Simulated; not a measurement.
## What DFT gives for ScCuS2

```
CELL_PARAMETERS angstrom
1.88751 3.26926 0.00000
-1.88751 3.26926 0.00000
0.00000 0.00000 6.16615
ATOMIC_POSITIONS crystal
S 0.33330 0.33340 0.77600
S 0.66670 0.66660 0.25420
Cu 0.33330 0.33340 0.41260
Sc 0.00000 0.00000 0.00000
```

Single point with PBE, no spin polarisation. Cutoff 420 eV, PAW datasets, 8×8×4 Γ-centred k mesh, fermi-dirac filling (width 0.1 eV).

Problem. Where is the largest force?

Solution. The largest is on Cu3 (and as large on other atoms): 0.35 eV/Å, components (0.00, 0.00, -0.35). It makes 180° with the line to a nearest neighbour, S1 at 2.24 Å, pointing away from it.

Problem. Metal or insulator? Give the gap.

Solution. The gap is 0.90 eV, indirect (the least direct gap found is 1.53 eV). A semilocal functional usually gives too small a gap.

Problem. Is it stable against the elements?

Solution. -1.29 eV an atom against the elements' usual phases (free molecules for gases, crystals otherwise, with no correction for O₂ or N₂), so it is bound against them; other compounds may still compete. Relaxing would lower it.

Problem. What do density and ELF say about some of the short contacts?

Solution. S–Cu at 2.24 Å: least valence density 0.56 e/Å³ and ELF 0.24 there. S–Sc at 2.58 Å: least valence density 0.33 e/Å³ and ELF 0.23 there. Both are smooth PAW fields, read partly inside the augmentation spheres.

Problem. Which element gives electrons and which takes them?

Solution. Bader charges in e: Sc +1.77, Cu +0.51, S -1.14. In the mean Sc gives up most and S takes most.

Problem. Is the cell too large or too small?

Solution. The pressure is -2.7 GPa (compression positive), so with the atoms held at these fractions the cell would first shrink.

Problem. What is the character of the valence top and the conduction bottom?

Solution. Within 0.7 eV of the edges, the states project mainly on Cu d (47 %) and S p (44 %) below the gap and on Sc d (81 %) above it.

Origin: a database entry at a rescaled volume.

The run behind this (4 atoms in its input) took 95 s (wall time) on one thread (processor not recorded). The program was a development build.
